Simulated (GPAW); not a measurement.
# Bi (Im-3m) in GPAW: further runs, part 2 of 2

GPAW 26.7.0.

**4. Relaxation of cell and atoms, PBEsol, target pressure 5 GPa, at which the enthalpy is minimised**

run.py

```python
from ase import Atoms
from ase.filters import FrechetCellFilter
from ase.io import write
from ase.optimize import BFGS
from ase.units import GPa
from gpaw import GPAW, PW, setup_paths

setup_paths.insert(0, '.')

atoms = Atoms(['Bi'],
              cell=[[-1.9814305318, 1.9814305318, 1.9814305318],
                    [1.9814305318, -1.9814305318, 1.9814305318],
                    [1.9814305318, 1.9814305318, -1.9814305318]],
              scaled_positions=[[0.0, 0.0, 0.0]],
              pbc=True)

calc = GPAW(mode=PW(600),
            xc='PBEsol',
            kpts={'size': (9, 9, 9), 'gamma': True},
            occupations={'name': 'fermi-dirac', 'width': 0.05},
            nbands=15,
            convergence={'density': 1e-05, 'forces': 0.0001},
            maxiter=150,
            txt='gpaw.txt')
atoms.calc = calc
opt = BFGS(FrechetCellFilter(atoms, scalar_pressure=5 * GPa), trajectory='relax.traj', logfile='-')
done = opt.run(fmax=0.02, steps=60)
calc.write('gs.gpw')
write('result.traj', atoms)
print('Converged:', done)
print('Cell:', atoms.cell.cellpar().round(4))
print('Volume:', round(atoms.get_volume(), 4))
print(atoms.get_scaled_positions().round(5))
```

Potentials or basis: PAW data sets generated in the run's folder for this functional, pw.

Launch:

```
$ gpaw-setup -f PBEsol Bi
$ OMP_NUM_THREADS=1 python run.py
```

gpaw.txt:

```text
__  _  _
 | _ |_)|_||  |
 |__||  | ||/\| - 26.7.0

Input parameters:
  mode=PW(ecut=600.0),
  convergence={'density': 1e-05, 'forces': 0.0001},
  kpts=MonkhorstPack(size=(9, 9, 9), gamma=True),
  maxiter=150,
  nbands=15,
  occupations=Occupations(name='fermi-dirac', width=0.05),
  xc=XC(name='PBEsol')

Diagonalizing LCAO Hamiltonian
Converting LCAO to pw mode

       Bi

Atoms  # Å, Bohr magnetons
|   | symbol |        x |        y |        z |    initial magnetic moments |
|---|--------|----------|----------|----------|-----------------------------|
| 0 |     Bi | 0.000000 | 0.000000 | 0.000000 | ( 0.0000,  0.0000,  0.0000) |

Unit cell  # Å
| periodic |         x |         y |         z |  lengths |     angles |
|----------|-----------|-----------|-----------|----------|------------|
|      yes | -1.981431 |  1.981431 |  1.981431 | 3.431938 | 109.471221 |
|      yes |  1.981431 | -1.981431 |  1.981431 | 3.431938 | 109.471221 |
|      yes |  1.981431 |  1.981431 | -1.981431 | 3.431938 | 109.471221 |

Number of symmetries: 48
Symmetry operations  # r_c * U_cc + t_c -> r_c
|    | kind |            matrix            |
|----|------|------------------------------|
|  0 |  σ   |  1, 1, 1,  0, 0,-1,  0,-1, 0 |
|  1 |  C4  |  1, 1, 1,  0, 0,-1, -1, 0, 0 |
|  2 |  C2  |  1, 1, 1,  0,-1, 0,  0, 0,-1 |
|  3 |  S6  |  1, 1, 1,  0,-1, 0, -1, 0, 0 |
|  4 |  S6  |  1, 1, 1, -1, 0, 0,  0, 0,-1 |
|  5 |  C4  |  1, 1, 1, -1, 0, 0,  0,-1, 0 |
|  6 |  E   |  1, 0, 0,  0, 1, 0,  0, 0, 1 |
|  7 |  σ   |  1, 0, 0,  0, 1, 0, -1,-1,-1 |
|  8 |  σ   |  1, 0, 0,  0, 0, 1,  0, 1, 0 |
|  9 |  C3  |  1, 0, 0,  0, 0, 1, -1,-1,-1 |
| 10 |  C3  |  1, 0, 0, -1,-1,-1,  0, 1, 0 |
| 11 |  σ   |  1, 0, 0, -1,-1,-1,  0, 0, 1 |
| 12 |  σ   |  0, 1, 0,  1, 0, 0,  0, 0, 1 |
| 13 |  C2  |  0, 1, 0,  1, 0, 0, -1,-1,-1 |
| 14 |  C3  |  0, 1, 0,  0, 0, 1,  1, 0, 0 |
| 15 |  S4  |  0, 1, 0,  0, 0, 1, -1,-1,-1 |
| 16 |  S4  |  0, 1, 0, -1,-1,-1,  1, 0, 0 |
[... 191 lines left out ...]
No gap
No difference between direct/indirect transitions

Stress tensor  # eV/Ang^3
|         x |         y |         z |
|-----------|-----------|-----------|
|  0.013000 | -0.000000 | -0.000000 |
| -0.000000 |  0.013000 | -0.000000 |
| -0.000000 | -0.000000 |  0.013000 |

Forces  # eV/Ang
|        x |        y |        z |
|----------|----------|----------|
| -0.00000 | -0.00000 | -0.00000 |  # Bi   0

Interpolating wave functions to new cell

       Bi

Atoms  # Å, Bohr magnetons
|   | symbol |         x |         y |         z |    initial magnetic moments |
|---|--------|-----------|-----------|-----------|-----------------------------|
| 0 |     Bi | -0.000000 | -0.000000 | -0.000000 | ( 0.0000,  0.0000,  0.0000) |

Unit cell  # Å
| periodic |         x |         y |         z |  lengths |     angles |
|----------|-----------|-----------|-----------|----------|------------|
|      yes | -1.942873 |  1.942873 |  1.942873 | 3.365155 | 109.471221 |
|      yes |  1.942873 | -1.942873 |  1.942873 | 3.365155 | 109.471221 |
|      yes |  1.942873 |  1.942873 | -1.942873 | 3.365155 | 109.471221 |

Number of symmetries: 48
Symmetry operations  # r_c * U_cc + t_c -> r_c
|    | kind |            matrix            |
|----|------|------------------------------|
|  0 |  σ   |  1, 1, 1,  0, 0,-1,  0,-1, 0 |
|  1 |  C4  |  1, 1, 1,  0, 0,-1, -1, 0, 0 |
|  2 |  C2  |  1, 1, 1,  0,-1, 0,  0, 0,-1 |
|  3 |  S6  |  1, 1, 1,  0,-1, 0, -1, 0, 0 |
|  4 |  S6  |  1, 1, 1, -1, 0, 0,  0, 0,-1 |
|  5 |  C4  |  1, 1, 1, -1, 0, 0,  0,-1, 0 |
|  6 |  E   |  1, 0, 0,  0, 1, 0,  0, 0, 1 |
|  7 |  σ   |  1, 0, 0,  0, 1, 0, -1,-1,-1 |
|  8 |  σ   |  1, 0, 0,  0, 0, 1,  0, 1, 0 |
|  9 |  C3  |  1, 0, 0,  0, 0, 1, -1,-1,-1 |
| 10 |  C3  |  1, 0, 0, -1,-1,-1,  0, 1, 0 |
| 11 |  σ   |  1, 0, 0, -1,-1,-1,  0, 0, 1 |
| 12 |  σ   |  0, 1, 0,  1, 0, 0,  0, 0, 1 |
| 13 |  C2  |  0, 1, 0,  1, 0, 0, -1,-1,-1 |
| 14 |  C3  |  0, 1, 0,  0, 0, 1,  1, 0, 0 |
| 15 |  S4  |  0, 1, 0,  0, 0, 1, -1,-1,-1 |
| 16 |  S4  |  0, 1, 0, -1,-1,-1,  1, 0, 0 |
[... 192 lines left out ...]
No gap
No difference between direct/indirect transitions

Stress tensor  # eV/Ang^3
|         x |         y |         z |
|-----------|-----------|-----------|
| -0.008139 |  0.000000 |  0.000000 |
|  0.000000 | -0.008139 | -0.000000 |
|  0.000000 | -0.000000 | -0.008139 |

Forces  # eV/Ang
|        x |        y |       z |
|----------|----------|---------|
| -0.00000 | -0.00000 | 0.00000 |  # Bi   0

Interpolating wave functions to new cell

       Bi

Atoms  # Å, Bohr magnetons
|   | symbol |         x |        y |        z |    initial magnetic moments |
|---|--------|-----------|----------|----------|-----------------------------|
| 0 |     Bi | -0.000000 | 0.000000 | 0.000000 | ( 0.0000,  0.0000,  0.0000) |

Unit cell  # Å
| periodic |         x |         y |         z |  lengths |     angles |
|----------|-----------|-----------|-----------|----------|------------|
|      yes | -1.906252 |  1.906252 |  1.906252 | 3.301726 | 109.471221 |
|      yes |  1.906252 | -1.906252 |  1.906252 | 3.301726 | 109.471221 |
|      yes |  1.906252 |  1.906252 | -1.906252 | 3.301726 | 109.471221 |

Number of symmetries: 48
Symmetry operations  # r_c * U_cc + t_c -> r_c
|    | kind |            matrix            |
|----|------|------------------------------|
|  0 |  σ   |  1, 1, 1,  0, 0,-1,  0,-1, 0 |
|  1 |  C4  |  1, 1, 1,  0, 0,-1, -1, 0, 0 |
|  2 |  C2  |  1, 1, 1,  0,-1, 0,  0, 0,-1 |
|  3 |  S6  |  1, 1, 1,  0,-1, 0, -1, 0, 0 |
|  4 |  S6  |  1, 1, 1, -1, 0, 0,  0, 0,-1 |
|  5 |  C4  |  1, 1, 1, -1, 0, 0,  0,-1, 0 |
|  6 |  E   |  1, 0, 0,  0, 1, 0,  0, 0, 1 |
|  7 |  σ   |  1, 0, 0,  0, 1, 0, -1,-1,-1 |
|  8 |  σ   |  1, 0, 0,  0, 0, 1,  0, 1, 0 |
|  9 |  C3  |  1, 0, 0,  0, 0, 1, -1,-1,-1 |
| 10 |  C3  |  1, 0, 0, -1,-1,-1,  0, 1, 0 |
| 11 |  σ   |  1, 0, 0, -1,-1,-1,  0, 0, 1 |
| 12 |  σ   |  0, 1, 0,  1, 0, 0,  0, 0, 1 |
| 13 |  C2  |  0, 1, 0,  1, 0, 0, -1,-1,-1 |
| 14 |  C3  |  0, 1, 0,  0, 0, 1,  1, 0, 0 |
| 15 |  S4  |  0, 1, 0,  0, 0, 1, -1,-1,-1 |
| 16 |  S4  |  0, 1, 0, -1,-1,-1,  1, 0, 0 |
[... 192 lines left out ...]
No gap
No difference between direct/indirect transitions

Stress tensor  # eV/Ang^3
|         x |         y |         z |
|-----------|-----------|-----------|
| -0.033590 |  0.000000 |  0.000000 |
|  0.000000 | -0.033590 |  0.000000 |
|  0.000000 |  0.000000 | -0.033590 |

Forces  # eV/Ang
|        x |       y |        z |
|----------|---------|----------|
| -0.00000 | 0.00000 | -0.00000 |  # Bi   0

Interpolating wave functions to new cell

       Bi

Atoms  # Å, Bohr magnetons
|   | symbol |         x |        y |        z |    initial magnetic moments |
|---|--------|-----------|----------|----------|-----------------------------|
| 0 |     Bi | -0.000000 | 0.000000 | 0.000000 | ( 0.0000,  0.0000,  0.0000) |

Unit cell  # Å
| periodic |         x |         y |         z |  lengths |     angles |
|----------|-----------|-----------|-----------|----------|------------|
|      yes | -1.909478 |  1.909478 |  1.909478 | 3.307314 | 109.471221 |
|      yes |  1.909478 | -1.909478 |  1.909478 | 3.307314 | 109.471221 |
|      yes |  1.909478 |  1.909478 | -1.909478 | 3.307314 | 109.471221 |

Number of symmetries: 48
Symmetry operations  # r_c * U_cc + t_c -> r_c
|    | kind |            matrix            |
|----|------|------------------------------|
|  0 |  σ   |  1, 1, 1,  0, 0,-1,  0,-1, 0 |
|  1 |  C4  |  1, 1, 1,  0, 0,-1, -1, 0, 0 |
|  2 |  C2  |  1, 1, 1,  0,-1, 0,  0, 0,-1 |
|  3 |  S6  |  1, 1, 1,  0,-1, 0, -1, 0, 0 |
|  4 |  S6  |  1, 1, 1, -1, 0, 0,  0, 0,-1 |
|  5 |  C4  |  1, 1, 1, -1, 0, 0,  0,-1, 0 |
|  6 |  E   |  1, 0, 0,  0, 1, 0,  0, 0, 1 |
|  7 |  σ   |  1, 0, 0,  0, 1, 0, -1,-1,-1 |
|  8 |  σ   |  1, 0, 0,  0, 0, 1,  0, 1, 0 |
|  9 |  C3  |  1, 0, 0,  0, 0, 1, -1,-1,-1 |
| 10 |  C3  |  1, 0, 0, -1,-1,-1,  0, 1, 0 |
| 11 |  σ   |  1, 0, 0, -1,-1,-1,  0, 0, 1 |
| 12 |  σ   |  0, 1, 0,  1, 0, 0,  0, 0, 1 |
| 13 |  C2  |  0, 1, 0,  1, 0, 0, -1,-1,-1 |
| 14 |  C3  |  0, 1, 0,  0, 0, 1,  1, 0, 0 |
| 15 |  S4  |  0, 1, 0,  0, 0, 1, -1,-1,-1 |
| 16 |  S4  |  0, 1, 0, -1,-1,-1,  1, 0, 0 |
[... 190 lines left out ...]
No gap
No difference between direct/indirect transitions

Stress tensor  # eV/Ang^3
|         x |         y |         z |
|-----------|-----------|-----------|
| -0.031032 |  0.000000 |  0.000000 |
|  0.000000 | -0.031032 |  0.000000 |
|  0.000000 |  0.000000 | -0.031032 |

Forces  # eV/Ang
|        x |       y |        z |
|----------|---------|----------|
| -0.00000 | 0.00000 | -0.00000 |  # Bi   0

# Writing to gs.gpw (mode='')
```

Hardware: 1 thread of Arm Neoverse V1, shared host.

Results:

| Item | Value |
| --- | --- |
| Free energy | -4.9983 eV |
| Relaxed volume | 27.85 Å³/atom |
| Relaxed cell | a = 3.307 Å, b = 3.307 Å, c = 3.307 Å, α = 109.47°, β = 109.47°, γ = 109.47° |
| Space group after relaxing (to 0.05 Å) | Im-3m (No. 229) |
| Energy change on relaxing (the enthalpy is what falls) | +24.0 meV/atom |
| Ionic steps | 4 |
| Pressure after relaxing | 5.0 GPa |
| Band gap on the k mesh | none (metal or under the smearing width) |

Step by step:
```
step  energy change (eV)  largest force (eV/Å)  pressure (GPa)  volume (Å³)
   1              0.0000                0.0000           -2.08        31.12
   2             -0.0043                0.0000            1.30        29.34
   3              0.0285                0.0000            5.38        27.71
   4              0.0240                0.0000            4.97        27.85
```

Final structure:
```
Bi
1.0
    -1.90948    1.90948    1.90948
     1.90948   -1.90948    1.90948
     1.90948    1.90948   -1.90948
Bi
1
Cartesian
  0.0000 0.0000 0.0000
```

Caveat: the real-space grid changes only in steps as the cell moves; spin-orbit coupling is left out, which moves the levels of the heavy elements.

**5. Relaxation of cell and atoms, PBEsol, target pressure 10 GPa, at which the enthalpy is minimised**

run.py: that of step 4 with these lines changed.

```diff
@@ -25,3 +25,3 @@
 atoms.calc = calc
-opt = BFGS(FrechetCellFilter(atoms, scalar_pressure=5 * GPa), trajectory='relax.traj', logfile='-')
+opt = BFGS(FrechetCellFilter(atoms, scalar_pressure=10 * GPa), trajectory='relax.traj', logfile='-')
 done = opt.run(fmax=0.02, steps=60)
```

Launch:

```
$ gpaw-setup -f PBEsol Bi
$ OMP_NUM_THREADS=1 python run.py
```

It converged, with:

| Property | Result |
| --- | --- |
| Free energy | -4.9314 eV |
| Relaxed volume | 26.39 Å³/atom |
| Relaxed cell | a = 3.248 Å, b = 3.248 Å, c = 3.248 Å, α = 109.47°, β = 109.47°, γ = 109.47° |
| Space group after relaxing (to 0.05 Å) | Im-3m (No. 229) |
| Energy change on relaxing (the enthalpy is what falls) | +90.1 meV/atom |
| Ionic steps | 4 |
| Pressure after relaxing | 9.9 GPa |
| Band gap on the k mesh | none (metal or under the smearing width) |

Step by step:
```tsv
step	energy change (eV)	largest force (eV/Å)	pressure (GPa)	volume (Å³)
1	0.0000	0.0000	-2.08	31.12
2	0.0158	0.0000	4.17	28.14
3	0.1138	0.0000	11.34	26.03
4	0.0901	0.0000	9.90	26.39
```

Final structure:
```
Bi
1.0
    -1.87549    1.87549    1.87549
     1.87549   -1.87549    1.87549
     1.87549    1.87549   -1.87549
Bi
1
Cartesian
  0.0000 0.0000 0.0000
```

Levels at points of the mesh, in eV from the Fermi level:
| k point | band 5 | band 6 | band 7 | band 8 | band 9 | band 10 |
| --- | --- | --- | --- | --- | --- | --- |
| (0.00, 0.00, 0.00) | -23.27 | -14.89 | 6.24 | 6.24 | 6.24 | 10.42 |

Caveat: the real-space grid changes only in steps as the cell moves; the volume moved by over 15 % at a fixed basis, so the end points are rough; spin-orbit coupling is left out, which moves the levels of the heavy elements.

**6. The runs side by side**

```csv
cell,target pressure,gap on the mesh (eV),pressure (GPa)
relaxed,-,none,0.0
relaxed to 2 GPa,2 GPa,none,2.1
relaxed to 5 GPa,5 GPa,none,5.0
relaxed to 10 GPa,10 GPa,none,9.9
```

Alike in all rows: task relaxation of cell and atoms; level PBEsol; potentials or basis PAW data sets generated in the run's folder for this functional, pw; no spin polarisation; k mesh 9 × 9 × 9; cutoff (eV) 600; smearing fermi-dirac 0.05 eV.

Caveats: the real-space grid changes only in steps as the cell moves; spin-orbit coupling is left out, which moves the levels of the heavy elements; the volume moved by over 15 % at a fixed basis, so the end points are rough (some runs).

Absolute energies hang on the potentials; compare differences alone.
